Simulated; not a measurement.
## TiH2 (Fm-3m): electronic heat capacity and spin susceptibility from the density of states

Computed with DFT PBE, scalar-relativistic, plane waves, PAW.

Plane waves to 420 eV, a k mesh through Γ of 16×16×16 on the computed 3-atom cell and Gaussian smearing (0.10 eV); no spin polarisation.

Relaxed cell: Fm-3m, a = 4.423 Å, b = 4.423 Å, c = 4.423 Å, α = 90.00°, β = 90.00°, γ = 90.00°, 3 atoms in the primitive cell. Whether it is the stable form of this composition wasn't checked.

The density of states at the Fermi level is 2.574 states/eV in the cell of 3 atoms (1 formula unit; both spins, tetrahedra on a 24×24×24 mesh).

Q: What Sommerfeld coefficient and Pauli susceptibility does this give?

A: Per formula unit N(E_F) = 2.574 states/eV. γ = (π²/3) k_B² N(E_F) N_A = 2.357 mJ/(mol K²) per state/eV, so γ = 6.1 mJ/(mol K²), a mole of formula units. χ_P = μ_B² N(E_F) N_A = 3.23×10⁻⁵ emu/mol per state/eV gives 8.3×10⁻⁵ emu/mol. This is the bare band result: a measured γ of the same phase is as a rule larger by a factor 1 + λ from phonons and spin fluctuations, the spin part of χ is larger by the Stoner factor, and a measured χ also holds orbital and core terms. N(E_F) at one energy is sensitive to the mesh where the density of states has sharp peaks.

Cost: a run of the PBE single point behind this (3 atoms in its input) took 21 s on one thread of Arm Neoverse V1. The command was `dft run input.yaml --threads 1 --pin off --max-ram 2560MiB --backend cpu --events-out ev --progress --plain --runs-dir out`. The host was shared, and the program was a development build.
